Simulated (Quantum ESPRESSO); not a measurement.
# TiPd (P4/mmm) in Quantum ESPRESSO: convergence with wavefunction cutoff

Aim: find how far wavefunction cutoff must go before the results for TiPd settle, at PBEsol. This setting moves, with any that are tied to it; all else stays.

Everything below comes from runs of Quantum ESPRESSO 7.5. Logs are shortened: lines on timing, memory, paths and dates and some standing lists are left out, and cuts for length are marked.

## (1) The crystal as given

The structure is tetragonal, space group P4/mmm (No. 123). The conventional cell has a = 2.815 Å, b = 2.815 Å, c = 3.866 Å, α = 90.00°, β = 90.00°, γ = 90.00°. Around Pd (site symmetry 4/mmm) lie 8 Ti at 2.77 Å and 4 Pd at 2.81 Å. Ti (site symmetry 4/mmm) has 8 Pd at 2.77 Å and 4 Ti at 2.81 Å as nearest neighbours.

The cell comes from a database or a generator and needn't be the stable form of this composition.

## (2) With wavefunction cutoff 18 Ry

Contents of pw.in:

```
&CONTROL
  calculation = 'scf'
  prefix = 'pwscf'
  outdir = './tmp'
  pseudo_dir = './pseudo'
  tprnfor = .true.
  tstress = .true.
  disk_io = 'nowf'
/
&SYSTEM
  ibrav = 0
  nat = 2
  ntyp = 2
  ecutwfc = 18
  ecutrho = 360
  nbnd = 21
  occupations = 'smearing'
  smearing = 'gaussian'
  degauss = 0.00367493
/
&ELECTRONS
  conv_thr = 4d-10
  electron_maxstep = 120
  mixing_beta = 0.5
/
ATOMIC_SPECIES
Pd   106.4200 pd_pbesol_v1.4.uspp.F.UPF
Ti    47.8670 ti_pbesol_v1.4.uspp.F.UPF
CELL_PARAMETERS angstrom
   2.8147090400    0.0000000000    0.0000000000
   0.0000000000    2.8147090400    0.0000000000
   0.0000000000    0.0000000000    3.8657642400
ATOMIC_POSITIONS crystal
Pd     0.5000000000    0.5000000000    0.5000000000
Ti     0.0000000000    0.0000000000    0.0000000000
K_POINTS automatic
9 9 7 0 0 0
```

Potentials or basis: GBRV 1.5 PBEsol.

Command:

```sh
OMP_NUM_THREADS=1 pw.x -in pw.in > pw.out
```

It took 12 s on 1 thread of Arm Neoverse V2, shared host; peak memory 0.11 GiB.

Results:

```yaml
Free_energy: -4294.6415 eV
Pressure: -588.4 GPa
Band_gap_on_the_k_mesh: none (metal or under the smearing width)
```

## (3) With wavefunction cutoff 22 Ry

Edit pw.in of step 2 so:

```diff
@@ -13,3 +13,3 @@
   ntyp = 2
-  ecutwfc = 18
+  ecutwfc = 22
   ecutrho = 360
```

Potentials or basis: GBRV 1.5 PBEsol.

Command:

```sh
OMP_NUM_THREADS=1 pw.x -in pw.in > pw.out
```

Run time: 13 s. Hardware: 1 thread of Arm Neoverse V2, shared host; peak memory 0.11 GiB.

Results:

- Free energy: -4316.2082 eV
- Pressure: -228.4 GPa
- Band gap on the k mesh: none (metal or under the smearing width)

## (4) With wavefunction cutoff 27 Ry

Edit pw.in of step 3 so:

```diff
@@ -13,3 +13,3 @@
   ntyp = 2
-  ecutwfc = 22
+  ecutwfc = 27
   ecutrho = 360
```

Command:

```sh
OMP_NUM_THREADS=1 pw.x -in pw.in > pw.out
```

Wall time 21 s (1 thread of Arm Neoverse V2, shared host); peak memory 0.12 GiB.

What came out:

| Property | Result |
| --- | --- |
| Free energy | -4323.4689 eV |
| Pressure | -56.1 GPa |
| Band gap on the k mesh | none (metal or under the smearing width) |

## (5) With wavefunction cutoff 31 Ry

Edit pw.in of step 4 so:

```diff
@@ -13,3 +13,3 @@
   ntyp = 2
-  ecutwfc = 27
+  ecutwfc = 31
   ecutrho = 360
```

Command:

```sh
OMP_NUM_THREADS=1 pw.x -in pw.in > pw.out
```

Run time: 19 s. Hardware: 1 thread of Arm Neoverse V2, shared host; peak memory 0.12 GiB.

Results:

| Quantity | Value |
| --- | --- |
| Free energy | -4324.6103 eV |
| Pressure | -15.9 GPa |
| Band gap on the k mesh | none (metal or under the smearing width) |

## (6) With wavefunction cutoff 36 Ry

Edit pw.in of step 5 so:

```diff
@@ -13,3 +13,3 @@
   ntyp = 2
-  ecutwfc = 31
+  ecutwfc = 36
   ecutrho = 360
```

Potentials or basis: GBRV 1.5 PBEsol.

Command:

```sh
OMP_NUM_THREADS=1 pw.x -in pw.in > pw.out
```

It took 29 s on 1 thread of Arm Neoverse V2, shared host; peak memory 0.12 GiB.

Results (log left out):

| Item | Value |
| --- | --- |
| Free energy | -4324.8165 eV |
| Pressure | -4.7 GPa |
| Band gap on the k mesh | none (metal or under the smearing width) |

## (7) With wavefunction cutoff 40 Ry

Edit pw.in of step 6 so:

```diff
@@ -13,3 +13,3 @@
   ntyp = 2
-  ecutwfc = 36
+  ecutwfc = 40
   ecutrho = 360
```

Command:

```sh
OMP_NUM_THREADS=1 pw.x -in pw.in > pw.out
```

Run time: 32 s. Hardware: 1 thread of Arm Neoverse V2, shared host; peak memory 0.12 GiB.

The run converged. Its results:

* Free energy: -4324.8238 eV
* Pressure: -3.9 GPa
* Band gap on the k mesh: none (metal or under the smearing width)

## (8) With wavefunction cutoff 45 Ry

Edit pw.in of step 7 so:

```diff
@@ -13,3 +13,3 @@
   ntyp = 2
-  ecutwfc = 40
+  ecutwfc = 45
   ecutrho = 360
```

Command:

```sh
OMP_NUM_THREADS=1 pw.x -in pw.in > pw.out
```

Wall time 33 s (1 thread of Arm Neoverse V2, shared host); peak memory 0.13 GiB.

Results (log left out):

* Free energy: -4324.8278 eV
* Pressure: -4.1 GPa
* Band gap on the k mesh: none (metal or under the smearing width)

## (9) With wavefunction cutoff 54 Ry

Edit pw.in of step 8 so:

```diff
@@ -13,4 +13,4 @@
   ntyp = 2
-  ecutwfc = 45
-  ecutrho = 360
+  ecutwfc = 54
+  ecutrho = 432
   nbnd = 21
```

Potentials or basis: GBRV 1.5 PBEsol.

Command:

```sh
OMP_NUM_THREADS=1 pw.x -in pw.in > pw.out
```

Run time: 40 s. Hardware: 1 thread of Arm Neoverse V2, shared host; peak memory 0.16 GiB.

Results (log left out):

- Free energy: -4324.8343 eV
- Pressure: -3.9 GPa
- Band gap on the k mesh: none (metal or under the smearing width)

## (10) With wavefunction cutoff 68 Ry

Edit pw.in of step 9 so:

```diff
@@ -13,4 +13,4 @@
   ntyp = 2
-  ecutwfc = 54
-  ecutrho = 432
+  ecutwfc = 68
+  ecutrho = 544
   nbnd = 21
```

Potentials or basis: GBRV 1.5 PBEsol.

Command:

```sh
OMP_NUM_THREADS=1 pw.x -in pw.in > pw.out
```

pw.out:

```text
This program is part of the open-source Quantum ESPRESSO suite
     for quantum simulation of materials; please cite
[... 9 lines left out ...]
     --------------------
     sticks:   dense  smooth     PW     G-vecs:    dense   smooth      PW
     Sum        1225     609    185                44215    15647    2621

     Using Slab Decomposition

     bravais-lattice index     =            0
     lattice parameter (alat)  =       5.3190  a.u.
     unit-cell volume          =     206.6803 (a.u.)^3
     number of atoms/cell      =            2
     number of atomic types    =            2
     number of electrons       =        28.00
     number of Kohn-Sham states=           21
     kinetic-energy cutoff     =      68.0000  Ry
     charge density cutoff     =     544.0000  Ry
     scf convergence threshold =      4.0E-10
     mixing beta               =       0.5000
     number of iterations used =            8  plain     mixing
     Exchange-correlation= SLA  PW   PSX  PSC
                           (   1   4  10   8   0   0   0)

     celldm(1)=   5.319029  celldm(2)=   0.000000  celldm(3)=   0.000000
     celldm(4)=   0.000000  celldm(5)=   0.000000  celldm(6)=   0.000000

     crystal axes: (cart. coord. in units of alat)
               a(1) = (   1.000000   0.000000   0.000000 )
               a(2) = (   0.000000   1.000000   0.000000 )
               a(3) = (   0.000000   0.000000   1.373415 )

     reciprocal axes: (cart. coord. in units 2 pi/alat)
               b(1) = (  1.000000  0.000000  0.000000 )
               b(2) = (  0.000000  1.000000  0.000000 )
               b(3) = (  0.000000  0.000000  0.728112 )

     PseudoPot. # 1 for Pd read from file:
     pd_pbesol_v1.4.uspp.F.UPF
     Pseudo is Ultrasoft + core correction, Zval = 16.0
     Generated by new atomic code, or converted to UPF format
     Using radial grid of  887 points,  6 beta functions with:
                l(1) =   0
                l(2) =   0
                l(3) =   1
                l(4) =   1
                l(5) =   2
                l(6) =   2
     Q(r) pseudized with  8 coefficients,  rinner =    1.130   1.130   1.130
                                                       1.130   1.130

     PseudoPot. # 2 for Ti read from file:
     ti_pbesol_v1.4.uspp.F.UPF
     Pseudo is Ultrasoft + core correction, Zval = 12.0
     Generated by new atomic code, or converted to UPF format
     Using radial grid of  851 points,  6 beta functions with:
                l(1) =   0
                l(2) =   0
                l(3) =   1
                l(4) =   1
                l(5) =   2
                l(6) =   2
     Q(r) pseudized with  6 coefficients,  rinner =    1.000   1.000   1.000
                                                       1.000   1.000

     atomic species   valence    mass     pseudopotential
     Pd               16.00   106.42000     Pd( 1.00)
     Ti               12.00    47.86700     Ti( 1.00)

     16 Sym. Ops., with inversion, found

   Cartesian axes

     site n.     atom                  positions (alat units)
         1        Pd     tau(   1) = (   0.5000000   0.5000000   0.6867076  )
         2        Ti     tau(   2) = (   0.0000000   0.0000000   0.0000000  )

     number of k points=    60  Gaussian smearing, width (Ry)=  0.0037
                       cart. coord. in units 2pi/alat
        k(    1) = (   0.0000000   0.0000000   0.0000000), wk =   0.0035273
        k(    2) = (   0.0000000   0.0000000   0.1040160), wk =   0.0070547
        k(    3) = (   0.0000000   0.0000000   0.2080320), wk =   0.0070547
        k(    4) = (   0.0000000   0.0000000   0.3120480), wk =   0.0070547
        k(    5) = (   0.0000000   0.1111111   0.0000000), wk =   0.0141093
        k(    6) = (   0.0000000   0.1111111   0.1040160), wk =   0.0282187
[... 52 lines left out ...]
        k(   59) = (   0.4444444   0.4444444   0.2080320), wk =   0.0282187
        k(   60) = (   0.4444444   0.4444444   0.3120480), wk =   0.0282187

     Dense  grid:    44215 G-vectors     FFT dimensions: (  40,  40,  60)

     Smooth grid:    15647 G-vectors     FFT dimensions: (  27,  27,  40)

     Check: negative core charge=   -0.000004

     Initial potential from superposition of free atoms

     starting charge      26.5000, renormalised to      28.0000

     negative rho (up, down):  7.929E-02 0.000E+00
     Starting wfcs are   22 randomized atomic wfcs

     Self-consistent Calculation

     iteration #  1     ecut=    68.00 Ry     beta= 0.50
     Davidson diagonalization with overlap
     ethr =  1.00E-02,  avg # of iterations =  3.6

     negative rho (up, down):  7.401E-02 0.000E+00

     total energy              =    -299.24663240 Ry
     estimated scf accuracy    <      30.52954173 Ry

     iteration #  2     ecut=    68.00 Ry     beta= 0.50
     Davidson diagonalization with overlap
     ethr =  1.00E-02,  avg # of iterations =  3.4

     negative rho (up, down):  7.738E-02 0.000E+00

     total energy              =    -318.47955932 Ry
     estimated scf accuracy    <      35.33884420 Ry
[... 145 lines left out ...]
     iteration # 19     ecut=    68.00 Ry     beta= 0.50
     Davidson diagonalization with overlap
     ethr =  1.99E-08,  avg # of iterations =  1.5

     negative rho (up, down):  7.883E-02 0.000E+00

     total energy              =    -317.86983215 Ry
     estimated scf accuracy    <          5.6E-10 Ry

     iteration # 20     ecut=    68.00 Ry     beta= 0.50
     Davidson diagonalization with overlap
     ethr =  2.01E-12,  avg # of iterations =  4.0

     negative rho (up, down):  7.883E-02 0.000E+00

     End of self-consistent calculation

          k = 0.0000 0.0000 0.0000 (  1939 PWs)   bands (ev):

   -39.7503 -33.8100 -33.6396 -33.6396 -16.1579 -15.8123 -15.8123   9.7205
    11.7121  11.8875  14.1528  14.1528  15.2233  16.5803  17.6931  19.7917
    19.7917  20.0666  20.1515  28.1681  29.0844

          k = 0.0000 0.0000 0.1040 (  1923 PWs)   bands (ev):

   -39.7507 -33.8092 -33.6395 -33.6395 -16.1646 -15.8126 -15.8126   9.9637
    11.8227  11.9392  14.1995  14.1995  15.2355  16.4693  17.3615  19.4825
    19.5851  19.5851  20.0426  29.2538  29.6030

          k = 0.0000 0.0000 0.2080 (  1923 PWs)   bands (ev):

   -39.7517 -33.8076 -33.6393 -33.6393 -16.1797 -15.8135 -15.8135  10.6173
    12.0636  12.1320  14.3123  14.3123  15.2631  16.2113  16.2152  18.5788
    19.1477  19.1477  19.9885  30.9754  30.9754
[... 331 lines left out ...]
          k = 0.4444 0.4444 0.2080 (  1957 PWs)   bands (ev):

   -39.6333 -33.7888 -33.7886 -33.7785 -16.2241 -16.2228 -16.0715  11.8691
    12.5904  12.6010  13.2076  15.7422  16.4424  16.6221  17.1612  19.3011
    20.5947  22.2930  23.2406  25.9983  26.9634

          k = 0.4444 0.4444 0.3120 (  1958 PWs)   bands (ev):

   -39.6330 -33.7886 -33.7883 -33.7797 -16.2255 -16.2246 -16.0783  12.0883
    12.7940  12.8396  14.1759  15.3827  15.5246  15.9691  16.6851  19.1199
    20.6387  23.7513  24.9576  25.0172  26.4034

     the Fermi energy is    17.0679 ev

!    total energy              =    -317.86983216 Ry
     estimated scf accuracy    <          2.7E-10 Ry
     smearing contrib. (-TS)   =      -0.00027277 Ry
     internal energy E=F+TS    =    -317.86955938 Ry

     The total energy is F=E-TS. E is the sum of the following terms:
     one-electron contribution =     -85.56839358 Ry
     hartree contribution      =      60.46205614 Ry
     xc contribution           =     -49.01847479 Ry
     ewald contribution        =    -243.74474715 Ry

     convergence has been achieved in  20 iterations

     negative rho (up, down):  7.883E-02 0.000E+00

     Forces acting on atoms (cartesian axes, Ry/au):

     atom    1 type  1   force =     0.00000000    0.00000000    0.00000000
     atom    2 type  2   force =     0.00000000    0.00000000    0.00000000

     Total force =     0.000000     Total SCF correction =     0.000000

     Computing stress (Cartesian axis) and pressure

     negative rho (up, down):  7.883E-02 0.000E+00
          total   stress  (Ry/bohr**3)                   (kbar)     P=      -40.56
  -0.00025264   0.00000000   0.00000000          -37.16        0.00        0.00
   0.00000000  -0.00025264   0.00000000            0.00      -37.16        0.00
   0.00000000   0.00000000  -0.00032190            0.00        0.00      -47.35

=------------------------------------------------------------------------------=
   JOB DONE.
=------------------------------------------------------------------------------=
```

Run time: 63 s. Hardware: 1 thread of Arm Neoverse V2, shared host; peak memory 0.22 GiB.

Results:

- Free energy: -4324.8394 eV
- Pressure: -4.1 GPa
- Band gap on the k mesh: none (metal or under the smearing width)

## (11) The series at a glance

```
wavefunction cutoff  energy less the tightest run, at zero smearing (meV/atom)  pressure (GPa)  SCF cycles  CPU time (s)  peak memory (GiB)
              18 Ry                                                   15098.59         -588.44          18            12               0.11
              22 Ry                                                    4315.61         -228.37          18            13               0.11
              27 Ry                                                     685.26          -56.10          20            21               0.12
              31 Ry                                                     114.53          -15.92          20            19               0.12
              36 Ry                                                      11.45           -4.72          20            29               0.12
              40 Ry                                                       7.80           -3.90          20            32               0.12
              45 Ry                                                       5.81           -4.08          20            33               0.13
              54 Ry                                                       2.53           -3.92          20            40               0.16
              68 Ry                                                       0.00           -4.06          20            63               0.22
```

Not settled before the last step: the energy (to 1 meV/atom), the pressure (to 0.1 GPa). The tightest run that finished is the yardstick and may itself not be fully converged.
